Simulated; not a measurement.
The system is GdZn.

```
Gd Zn
1.0
     3.61800    0.00000    0.00000
     0.00000    3.61800    0.00000
     0.00000    0.00000    3.61800
Gd Zn
1 1
Cartesian
  0.0000 0.0000 0.0000
  1.8090 1.8090 1.8090
```

Alike in all runs: program unnamed; functional PBEsol; potentials or basis built-in PAW; cutoff 420 eV (not typed: the program's choice for these potentials); k mesh 6 × 6 × 6; occupations fermi-dirac, width 0.05 eV.

The same cell was started in several ways:

```tsv
start	free energy over the lowest (meV/atom)	net moment (μB)	site or absolute moments (μB)	gap
collinear spin, ferromagnetic start of up to 10.5 μB; fixed moment 10.5	1307.8	10.50	Gd +8.09; Zn +0.77	-
collinear spin, ferromagnetic start of up to 7 μB; fixed moment 7	0.0	7.00	Gd +6.95; Zn -0.05	-
collinear spin, ferromagnetic start of up to 14 μB; fixed moment 14	10013.6	14.00	Gd +8.55; Zn +2.94	-
collinear spin, ferromagnetic start of up to 5.2 μB; fixed moment 5.2	418.3	5.20	Gd +6.28; Zn -0.36	-
collinear spin, ferromagnetic start of up to 8.8 μB; fixed moment 8.8	255.9	8.80	Gd +7.61; Zn +0.29	-
collinear spin, ferromagnetic start of up to 3.5 μB; fixed moment 3.5	1538.8	3.50	Gd +5.40; Zn -0.60	-
collinear spin, ferromagnetic start of up to 1.8 μB; fixed moment 1.8	2624.0	1.80	Gd +3.37; Zn -0.49	-
collinear spin, program default start; fixed moment 0	3605.5	0.00	-	-
```

All polarised runs hold their moment fixed, so the table maps the energy against it. A still lower state may exist.

Caveats: spin-orbit coupling is left out, which moves the levels of the heavy elements; the total moment is fixed, so each spin has its own Fermi level; without U or exact exchange the f levels are misplaced, which can close gaps and shift moments and volumes.

Timing: 8 timed runs behind this (PBEsol single point; inputs of 2 atoms) took 2.2 to 6.2 s of wall time each (median 2.7 s), on 2 threads of Arm Neoverse V1. Launch command: `dft run input.yaml --threads 2 --pin off --max-ram 5632MiB --backend cpu --events-out ev --progress --plain --runs-dir out`. The hosts were shared, and the program was a development build.
